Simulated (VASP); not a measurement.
# GeS (Cmcm) in VASP: single point with PBEsol

Aim: the single point of GeS with PBEsol.

Everything below comes from runs of VASP 6.6.1. Logs are shortened: lines on timing, memory, paths and dates and some standing lists are left out, and cuts for length are marked.

**1. Starting point**

It takes space group Cmcm (No. 63, orthorhombic). Conventional cell: a = 3.868 Å, b = 11.058 Å, c = 3.862 Å, α = 90.00°, β = 90.00°, γ = 90.00°. Ge (site symmetry m2m) has 1 S at 2.35 Å as nearest neighbours. Around S (site symmetry m2m) lie 1 Ge at 2.35 Å.

Measurements of this composition are mostly on another form, of space group No. 62.

**2. Single point, PBEsol**

Input file INCAR:

```
SYSTEM = GeS
PREC = Accurate
ENCUT = 520
EDIFF = 1E-6
ISMEAR = 0
SIGMA = 0.02
LREAL = .FALSE.
LASPH = .TRUE.
NELM = 100
ALGO = Normal
ISIF = 2
LWAVE = .FALSE.
LCHARG = .FALSE.
GGA = PS
```

Input file KPOINTS:

```
Automatic mesh
0
G
  7 7 7
  0 0 0
```

Input file POSCAR:

```
GeS
1.0
    1.9341189539     -5.5289978241      0.0000000000
    1.9341189539      5.5289978241      0.0000000000
    0.0000000000      0.0000000000      3.8617507100
Ge S
2 2
Direct
    0.1383001500      0.8616998500      0.2500000000
    0.8616998500      0.1383001500      0.7500000000
    0.3509032800      0.6490967200      0.2500000000
    0.6490967200      0.3509032800      0.7500000000
```

Potentials or basis: VASP PAW PBE potentials, release 64 (Ge_d, S).

Launch:

```sh
> cat potpaw_PBE.64/Ge_d/POTCAR potpaw_PBE.64/S/POTCAR > POTCAR
> mpirun -np 1 vasp_std > vasp.out
```

OUTCAR:

```text
SYSTEM = GeS
   PREC = Accurate
   ENCUT = 520
   EDIFF = 1E-6
   ISMEAR = 0
   LREAL = .FALSE.
   LASPH = .TRUE.
   NELM = 100
   ISIF = 2
   GGA = PS

 ion  position               nearest neighbor table
   1  0.138  0.862  0.250-   3 2.35   4 2.74   4 2.74   4 2.74   4 2.74
   2  0.862  0.138  0.750-   4 2.35   3 2.74   3 2.74   3 2.74   3 2.74
   3  0.351  0.649  0.250-   1 2.35   2 2.74   2 2.74   2 2.74   2 2.74
   4  0.649  0.351  0.750-   2 2.35   1 2.74   1 2.74   1 2.74   1 2.74

  LATTYP: Found a base centered orthorhombic cell.
 ALAT       =     3.8682379078
 B/A-ratio  =     2.8586648267
 C/A-ratio  =     0.9983229579

  Lattice vectors:

 A1 = (   1.9341189539,  -5.5289978241,   0.0000000000)
 A2 = (   1.9341189539,   5.5289978241,   0.0000000000)
 A3 = (   0.0000000000,   0.0000000000,   3.8617507100)

Analysis of symmetry for initial positions (statically):
=====================================================================
 Subroutine PRICEL returns:
 Original cell was already a primitive cell.

 Routine SETGRP: Setting up the symmetry group for a
 base centered orthorhombic supercell.

 Subroutine GETGRP returns: Found  8 space group operations
 (whereof  4 operations were pure point group operations)
 out of a pool of  8 trial point group operations.

The static configuration has the point symmetry C_2h.
 The point group associated with its full space group is D_2h.

Analysis of symmetry for dynamics (positions and initial velocities):
=====================================================================
 Subroutine PRICEL returns:
 Original cell was already a primitive cell.

 Routine SETGRP: Setting up the symmetry group for a
 base centered orthorhombic supercell.

 Subroutine GETGRP returns: Found  8 space group operations
 (whereof  4 operations were pure point group operations)
 out of a pool of  8 trial point group operations.

The dynamic configuration has the point symmetry C_2h.
 The point group associated with its full space group is D_2h.

 Subroutine INISYM returns: Found  8 space group operations
 (whereof  4 operations are pure point group operations),
 and found     1 'primitive' translations

----------------------------------------------------------------------------------------

                                     Primitive cell

  volume of cell :      82.5931

  direct lattice vectors                    reciprocal lattice vectors
     1.934118954 -5.528997824  0.000000000     0.258515640 -0.090432302  0.000000000
     1.934118954  5.528997824  0.000000000     0.258515640  0.090432302  0.000000000
     0.000000000  0.000000000  3.861750710     0.000000000  0.000000000  0.258949910

  length of vectors
     5.857527897  5.857527897  3.861750710     0.273876501  0.273876501  0.258949910

  position of ions in fractional coordinates (direct lattice)
     0.138300150  0.861699850  0.250000000
     0.861699850  0.138300150  0.750000000
     0.350903280  0.649096720  0.250000000
     0.649096720  0.350903280  0.750000000

  ion indices of the primitive-cell ions
   primitive index   ion index
                 1           1
                 2           2
                 3           3
                 4           4

----------------------------------------------------------------------------------------

 KPOINTS: Automatic mesh

Automatic generation of k-mesh.
 Grid dimensions read from file:
 generate k-points for:    7    7    7

 Generating k-lattice:

  Cartesian coordinates                     Fractional coordinates (reciprocal lattice)
     0.036930806 -0.012918900  0.000000000     0.142857143 -0.000000000  0.000000000
     0.036930806  0.012918900  0.000000000    -0.000000000  0.142857143  0.000000000
     0.000000000  0.000000000  0.036992844     0.000000000  0.000000000  0.142857143

  Length of vectors
     0.039125214  0.039125214  0.036992844

  Shift w.r.t. Gamma in fractional coordinates (k-lattice)
     0.000000000  0.000000000  0.000000000

 Subroutine IBZKPT returns following result:
 ===========================================

 Found     64 irreducible k-points:

 Following reciprocal coordinates:
            Coordinates               Weight
  0.000000  0.000000  0.000000      1.000000
  0.142857  0.000000  0.000000      4.000000
  0.285714  0.000000  0.000000      4.000000
  0.428571 -0.000000  0.000000      4.000000
  0.142857  0.142857  0.000000      2.000000
  0.285714  0.142857  0.000000      4.000000
[... 16 lines left out ...]
  0.428571  0.142857  0.142857      8.000000
 -0.428571  0.142857  0.142857      8.000000
 [... further k-points ...]
   k-points           NKPTS =     64   k-points in BZ     NKDIM =     64   number of bands    NBANDS=     24
   number of dos      NEDOS =    301   number of ions     NIONS =      4
   total plane-waves  NPLWV =  69120
   dimension x,y,z NGX =    48 NGY =   48 NGZ =   30
   dimension x,y,z NGXF=    96 NGYF=   96 NGZF=   60
   ions per type =               2   2
   NGX,Y,Z   is equivalent  to a cutoff of  13.62, 13.62, 12.91 a.u.
   NGXF,Y,Z  is equivalent  to a cutoff of  27.25, 27.25, 25.83 a.u.
 SYSTEM =  GeS
   PREC   = accura    normal or accurate (medium, high low for compatibility)
   ISTART =      0    job   : 0-new  1-cont  2-samecut
   ICHARG =      2    charge: 1-file 2-atom 10-const
   ISPIN  =      1    spin polarized calculation?
   LNONCOLLINEAR =      F non collinear calculations
   LSORBIT =      F    spin-orbit coupling
   LASPH  =      T    aspherical Exc in radial PAW
   ENCUT  =  520.0 eV  38.22 Ry    6.18 a.u.  10.89 10.89  7.18*2*pi/ulx,y,z
   NELM   =    100;   NELMIN=  2; NELMDL= -5     # of ELM steps
   EDIFF  = 0.1E-05   stopping-criterion for ELM
   LREAL  =      F    real-space projection
   EDIFFG = 0.1E-04   stopping-criterion for IOM
   NSW    =      0    number of steps for IOM
   IBRION =     -1    ionic relax: 0-MD 1-quasi-New 2-CG
   NFREE  =      0    steps in history (QN), initial steepest desc. (CG)
   ISIF   =      2    stress and relaxation
   ISYM   =      2    0-nonsym 1-usesym 2-fastsym
   POTIM  = 0.5000    time-step for ionic-motion
   TEBEG  =    0.0;   TEEND  =   0.0 temperature during run
   PSTRESS=    0.0 pullay stress
   NELECT =      40.0000    total number of electrons
   NUPDOWN=      -1.0000    fix difference up-down
   EMIN   =  10.00;   EMAX   =-10.00  energy-range for DOS
   EFERMI =   0.00;   METHOD = LEGACY
   ISMEAR =     0;   SIGMA  =   0.02  broadening in eV -4-tet -1-fermi 0-gaus
   EFERMI_NEDOS =   21; number of points for ismear=-14 and -15
   IALGO  =     38    algorithm
   IMIX   =      4    mixing-type and parameters
     AMIX     =   0.40;   BMIX     =  1.00
     AMIX_MAG =   1.60;   BMIX_MAG =  1.00
  volume/ion in A,a.u.               =      20.65       139.34
  Fermi-wavevector in a.u.,A,eV,Ry     =   1.285623  2.429475 22.488061  1.652826
  Thomas-Fermi vector in A             =   2.417746
   LORBIT       =      0    0 simple, 1 ext, 2 COOP (PROOUT), +10 PAW based schemes
   GGA     = PS    functional components
   LHFCALC =     F    Hartree Fock is set to
   AEXX    =    0.0000 exact exchange contribution
   IVDW    =     0    specifies the selected vdW correction
   LEPSILON=     F    determine dielectric tensor
   LRPA    =     F    only Hartree local field effects (RPA)
 non-spin polarized calculation
 Gauss-broadening in eV      SIGMA  =   0.02
  energy-cutoff  :      520.00
  volume of cell :       82.59
 maximum number of plane-waves:      2244
 NGX is ok and might be reduce to    48
   NGX = 21   NGY = 21   NGZ = 15

 number of electron      39.9999996 magnetization

 Free energy of the ion-electron system (eV)
  ---------------------------------------------------
  ext. energy  EPLUGINS =         0.00000000
  ---------------------------------------------------
  free energy    TOTEN  =       -19.65939082 eV

  energy without entropy =      -19.65939082  energy(sigma->0) =      -19.65939082

 E-fermi :   4.9000     XC(G=0): -10.2795

 val. band max:        4.7825215312   @ k =   0.2857   0.2857   0.0000
 cond. band min:       5.4945873539   @ k =   0.4286   0.4286   0.0000
 fundamental gap:      0.7120658227
 Fermi energy:         4.8999581232

 k-point     1 :       0.0000    0.0000    0.0000
  band No.  band energies     occupation
      1     -19.5744      2.00000
      2     -19.5711      2.00000
      3     -19.5708      2.00000
      4     -19.5670      2.00000
      5     -19.5262      2.00000
      6     -19.5182      2.00000
[... 16 lines left out ...]
     23       9.7299      0.00000
     24       9.9717      0.00000

 k-point     2 :       0.1429    0.0000    0.0000
  band No.  band energies     occupation
      1     -19.5732      2.00000
      2     -19.5716      2.00000
      3     -19.5699      2.00000
      4     -19.5680      2.00000
      5     -19.5249      2.00000
      6     -19.5174      2.00000
[... 16 lines left out ...]
     23       8.9951      0.00000
     24       9.5814      0.00000

 k-point     3 :       0.2857    0.0000    0.0000
  band No.  band energies     occupation
      1     -19.5728      2.00000
      2     -19.5705      2.00000
      3     -19.5703      2.00000
      4     -19.5681      2.00000
      5     -19.5217      2.00000
      6     -19.5154      2.00000
[... 16 lines left out ...]
     23       8.2863      0.00000
     24       8.3657      0.00000
[... 514 lines left out ...]
 k-point    23 :       0.4286    0.1429    0.1429
  band No.  band energies     occupation
      1     -19.5750      2.00000
      2     -19.5734      2.00000
      3     -19.5668      2.00000
      4     -19.5660      2.00000
      5     -19.5183      2.00000
      6     -19.5165      2.00000
[... 16 lines left out ...]
     23       7.3874      0.00000
     24       8.1949      0.00000

 k-point    24 :      -0.4286    0.1429    0.1429
  band No.  band energies     occupation
      1     -19.5741      2.00000
      2     -19.5712      2.00000
      3     -19.5693      2.00000
      4     -19.5671      2.00000
      5     -19.5212      2.00000
      6     -19.5166      2.00000
[... 16 lines left out ...]
     23       7.5548      0.00000
     24       8.6774      0.00000

 [... further k-points ...]

------------------------ aborting loop because EDIFF is reached ----------------------------------------

  FORCE on cell =-STRESS in cart. coord.  units (eV):
  Direction    XX          YY          ZZ          XY          YZ          ZX
  --------------------------------------------------------------------------------------
  -------------------------------------------------------------------------------------
  Total       -1.1738821     -0.4887909     -1.1583240      0.0000000      0.0000000      0.0000000
  in kB      -22.7714777     -9.4817789    -22.4696760      0.0000000      0.0000000      0.0000000
  external PRESSURE =     -18.2409775 kB  Pullay stress =       0.0000000 kB

 VOLUME and BASIS-vectors are now :
 -----------------------------------------------------------------------------
  energy-cutoff  :      520.00
  volume of cell :       82.59
      direct lattice vectors                 reciprocal lattice vectors
     1.934118954 -5.528997824  0.000000000     0.258515640 -0.090432302  0.000000000
     1.934118954  5.528997824  0.000000000     0.258515640  0.090432302  0.000000000
     0.000000000  0.000000000  3.861750710     0.000000000  0.000000000  0.258949910

 POSITION                                       TOTAL-FORCE (eV/Angst)
 -----------------------------------------------------------------------------------
      1.93412      3.99968      0.96544         0.000000      0.091187     -0.000000
      1.93412     -3.99968      2.89631         0.000000     -0.091187      0.000000
      1.93412      1.64871      0.96544         0.000000     -0.165520     -0.000000
      1.93412     -1.64871      2.89631         0.000000      0.165520      0.000000
 -----------------------------------------------------------------------------------
    total drift:                                0.000000     -0.000000     -0.000000

  FREE ENERGIE OF THE ION-ELECTRON SYSTEM (eV)
  ---------------------------------------------------
  free  energy   TOTEN  =       -19.6593908210 eV

  energy  without entropy=      -19.6593908210  energy(sigma->0) =      -19.65939082
```

It took 2.2 min on 1 thread of Intel Xeon Platinum 8259CL at 2.50GHz (Skylake/Cascade Lake), shared host; peak memory 0.3 GiB.

What came out:

```
Free energy            : -19.6594 eV
Pressure               : -1.8 GPa
Largest force          : 0.166 eV/Å
Band gap on the k mesh : 0.71 eV, indirect (least direct gap 1.32 eV)
```

Forces on the atoms (eV/Å):
```
Ge   0.000  0.091  0.000
Ge   0.000 -0.091  0.000
S    0.000 -0.166  0.000
S    0.000  0.166  0.000
```

Stress tensor (GPa, compression positive):
```
-2.28  0.00  0.00
 0.00 -0.95  0.00
 0.00  0.00 -2.25
```

Levels at points of the mesh, in eV from the valence-band top:
```tsv
k point	band 18	band 19	band 20	band 21	band 22	band 23
(0.00, 0.00, 0.00)	-2.18	-1.71	-0.39	3.68	4.50	4.95
```

Caveat: the PAW data sets were made with another functional, which shifts forces and pressure a little; an odd mesh through Γ misses points on the zone boundary, where band edges often lie.
